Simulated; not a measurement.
## Be₂B, vacancy hop by nudged elastic band

Input:

```yaml
crystal:
  lattice:
    - [0.0, 4.692032, 4.692032]
    - [4.692032, 0.0, 4.692032]
    - [4.692032, 4.692032, 0.0]
  atoms:
    - { symbol: Be, position: [0.12340167, 0.12366626, 0.12314939] }
    - { symbol: Be, position: [0.37488295, 0.36980002, 0.37534006] }
    - { symbol: B, position: [-0.00706153, -0.00389496, 0.00144957] }
    - { symbol: Be, position: [0.12354687, 0.12686453, 0.62050951] }
    - { symbol: Be, position: [0.37205108, 0.37967945, 0.87443197] }
    - { symbol: B, position: [0.00626553, -0.00097409, 0.4971638] }
    - { symbol: Be, position: [0.12165763, 0.6240674, 0.12717351] }
    - { symbol: Be, position: [0.37631006, 0.87155712, 0.38136881] }
    - { symbol: B, position: [0.00088809, 0.49929099, 0.00457021] }
    - { symbol: Be, position: [0.37593288, 0.87478622, 0.87631374] }
    - { symbol: B, position: [-0.0046473, 0.49586203, 0.50696472] }
    - { symbol: Be, position: [0.62441229, 0.11984096, 0.12762213] }
    - { symbol: Be, position: [0.8792289, 0.36972864, 0.37330624] }
    - { symbol: B, position: [0.49792893, -0.00564956, 0.00285481] }
    - { symbol: Be, position: [0.62148722, 0.12917458, 0.62064169] }
    - { symbol: Be, position: [0.86957963, 0.37469113, 0.87269313] }
    - { symbol: B, position: [0.49343504, -0.0028659, 0.50035493] }
    - { symbol: Be, position: [0.62549157, 0.62050142, 0.13522022] }
    - { symbol: Be, position: [0.87106226, 0.8753792, 0.37543499] }
    - { symbol: B, position: [0.50292075, 0.50289127, 0.00016723] }
    - { symbol: Be, position: [0.62410712, 0.62707208, 0.62446215] }
    - { symbol: Be, position: [0.87556787, 0.8726502, 0.87570808] }
    - { symbol: B, position: [0.5036979, 0.50094349, 0.49425635] }
kpoints:
  mp_grid: { grid: [3, 3, 3] }
magnetization:
  spin_polarized: false
scf:
  occupations: { method: cold, width: 0.15 }
hamiltonian:
  pseudopotentials: { kind: paw }
  xc: pbe
basis:
  ecutwfc: 420
neb:
  images: 5
  relax_end_points: true
  climbing: true
  f_tol: 0.05
  max_iterations: 40
  order_check: false
  final_atoms:
    - { symbol: Be, position: [0.12340167, 0.12366626, 0.12314939] }
    - { symbol: Be, position: [0.37488295, 0.36980002, 0.37534006] }
    - { symbol: B, position: [-0.00706153, -0.00389496, 0.00144957] }
    - { symbol: Be, position: [0.12354687, 0.12686453, 0.62050951] }
    - { symbol: Be, position: [0.37205108, 0.37967945, 0.87443197] }
    - { symbol: B, position: [0.00626553, -0.00097409, 0.4971638] }
    - { symbol: Be, position: [0.12165763, 0.6240674, 0.12717351] }
    - { symbol: Be, position: [0.37631006, 0.87155712, 0.38136881] }
    - { symbol: B, position: [0.00088809, 0.49929099, 0.00457021] }
    - { symbol: Be, position: [0.37593288, 0.87478622, 0.87631374] }
    - { symbol: B, position: [-0.0046473, 0.49586203, 0.50696472] }
    - { symbol: Be, position: [0.62441229, 0.11984096, 0.12762213] }
    - { symbol: Be, position: [0.8792289, 0.36972864, 0.37330624] }
    - { symbol: B, position: [0.49792893, -0.00564956, 0.00285481] }
    - { symbol: Be, position: [0.62148722, 0.12917458, 0.62064169] }
    - { symbol: Be, position: [1.12480431, 0.628565, 0.62380639] }
    - { symbol: B, position: [0.49343504, -0.0028659, 0.50035493] }
    - { symbol: Be, position: [0.62549157, 0.62050142, 0.13522022] }
    - { symbol: Be, position: [0.87106226, 0.8753792, 0.37543499] }
    - { symbol: B, position: [0.50292075, 0.50289127, 0.00016723] }
    - { symbol: Be, position: [0.62410712, 0.62707208, 0.62446215] }
    - { symbol: Be, position: [0.87556787, 0.8726502, 0.87570808] }
    - { symbol: B, position: [0.5036979, 0.50094349, 0.49425635] }
```

Run with:

```bash
dft run input.yaml --threads 4 --pin off --max-ram 8192MiB --backend cpu --events-out ev --progress --plain --runs-dir out
```

Origin of the cell: a database entry, scaled a little.

The cell is 2×2×2 cells of Be2B with one Be taken out; atom 16 (Be) hops into the empty site, 2.39 Å away before the end points are relaxed. All atoms were shaken by about 0.02 Å first.

Output (shortened):

```
SCF iter   1: F=—  HF=-2634.314900 eV  Δρ=2.60e-3  dr2=3.08e-2  defer=110
SCF iter   2: F=—  HF=-2634.309234 eV  S|Δr|=    0.00e0  Δρ=1.36e-3  dr2=5.14e-3  defer=110
SCF iter   3: F=—  HF=-2634.308497 eV  S|Δr|=    0.00e0  Δρ=2.61e-4  dr2=1.11e-4  defer=110
SCF iter   4: F=—  HF=-2634.308503 eV  S|Δr|=    0.00e0  Δρ=3.73e-5  dr2=3.02e-6  defer=110
SCF iter   5: F=—  HF=-2634.308469 eV  S|Δr|=    0.00e0  Δρ=7.65e-6  dr2=1.23e-7  defer=110
SCF iter   6: F=-2634.308469 eV  HF=-2634.308469 eV  S|Δr|=    0.00e0  Δρ=1.21e-6  dr2=4.03e-9
NEB iter   1: max|band force component| = 1.641e0 eV/Å  barrier→ = 1.0753 eV  barrier← = 1.0753 eV  Δτ_max = 0.0597 Å  (52 SCF iters)
NEB iter   2: max|band force component| = 6.583e-1 eV/Å  barrier→ = 0.8677 eV  barrier← = 0.8677 eV  Δτ_max = 0.0407 Å  (35 SCF iters)
NEB iter   3: max|band force component| = 3.030e-2 eV/Å  barrier→ = 0.8228 eV  barrier← = 0.8228 eV  CI = image 3  Δτ_max = 0.0000 Å  (32 SCF iters)
--- NEB band (7 images, 3 band iterations, 119 SCF iterations, 34 more in tests of the images' electronic states and relaxations of end points) ---
  forward barrier  = 0.822787 eV
  backward barrier = 0.822790 eV
  lagrangian_above_aufbau_ev (what the smearing adds, to first order; not taken off the barriers): saddle image -0.000621 eV, end points -0.040154 and -0.040202 eV
  climbing image's point = of an order that was not read
  energies are F+E_penalty+E_count in eV, relative to image 0
  image     s (Å)  Δ vs image 0  max|band force component| (eV/Å)
      0    0.0000      0.000000                                 —
      1    0.3936      0.241799                          1.606e-2
      2    0.7870      0.651310                          3.030e-2
  *   3    1.1803      0.822787                          2.714e-2
      4    1.5735      0.651406                          3.013e-2
      5    1.9670      0.241913                          1.600e-2
      6    2.3606     -0.000004                                 —
```

The converged band:

```json
{"image": "0", "path over all atoms (Å)": "0.00", "ΔF (eV)": "0.000", "Be x": "5.86", "y": "8.21", "z (Å)": "5.85"}
{"image": "1", "path over all atoms (Å)": "0.39", "ΔF (eV)": "0.242", "Be x": "5.86", "y": "8.21", "z (Å)": "6.23"}
{"image": "2", "path over all atoms (Å)": "0.79", "ΔF (eV)": "0.651", "Be x": "5.86", "y": "8.21", "z (Å)": "6.63"}
{"image": "3", "path over all atoms (Å)": "1.18", "ΔF (eV)": "0.823", "Be x": "5.86", "y": "8.21", "z (Å)": "7.03"}
{"image": "4", "path over all atoms (Å)": "1.57", "ΔF (eV)": "0.651", "Be x": "5.86", "y": "8.21", "z (Å)": "7.43"}
{"image": "5", "path over all atoms (Å)": "1.97", "ΔF (eV)": "0.242", "Be x": "5.86", "y": "8.21", "z (Å)": "7.82"}
{"image": "6", "path over all atoms (Å)": "2.36", "ΔF (eV)": "0.000", "Be x": "5.86", "y": "8.21", "z (Å)": "8.21"}
```

Highest image (3), forces in eV/Å:

```xyz
23
Lattice="0.000 4.692 4.692 4.692 0.000 4.692 4.692 4.692 0.000" Properties=species:S:1:pos:R:3:forces:R:3 pbc="T T T" image=3
Be    1.173    1.176    1.168    0.001   -0.009   -0.008
Be    3.513    3.516    3.504    0.010   -0.001    0.008
B    -0.024    0.021   -0.015    0.008   -0.008    0.024
Be    3.513    3.516    1.168    0.009   -0.001   -0.008
Be    5.865    5.868    3.504    0.001   -0.009    0.008
B     2.365    2.324   -0.005   -0.008    0.008   -0.024
Be    3.517    1.172    3.500    0.000    0.000    0.025
Be    5.863    3.518    5.871    0.000    0.000    0.027
B     2.452    0.107    2.336    0.025    0.025    0.000
Be    8.209    5.864    5.882    0.000    0.000    0.018
B     4.582    2.237    2.336   -0.024   -0.024    0.000
Be    1.171    3.518    3.494    0.000    0.000   -0.027
Be    3.517    5.864    5.865    0.000    0.000   -0.025
B    -0.001    2.347    2.336    0.004    0.004    0.000
Be    3.517    5.864    3.483    0.000    0.000   -0.018
Be    5.863    8.210    7.028    0.000    0.000    0.000
B     2.342    4.690    2.336   -0.004   -0.004    0.000
Be    3.521    3.521    5.860   -0.010    0.001   -0.008
Be    5.860    5.860    8.196   -0.001    0.010    0.008
B     2.365    2.324    4.677   -0.008    0.008    0.024
Be    5.860    5.861    5.860   -0.001    0.009   -0.008
Be    8.213    8.213    8.196   -0.009    0.001    0.008
B     4.668    4.713    4.687    0.008   -0.008   -0.024
```

Barrier of this path: 0.82 eV forwards, 0.82 eV backwards, after 3 band iterations.

Caveats: the k mesh is coarse if the cell is a metal; a small cell with a neutral vacancy and no spin, whose shape can make like sites unlike; the cell is held at a rescaled volume, and strain moves barriers; the hop was drawn among near neighbours and need not be the easiest path; few images and a loose tolerance, and neither the top nor the ends were tested for their order.

It ran for 43 s on 4 threads of AMD EPYC 9R45 96-Core Processor (Zen 5) (shared host), peak memory 1.3 GiB, from the program's own first density.
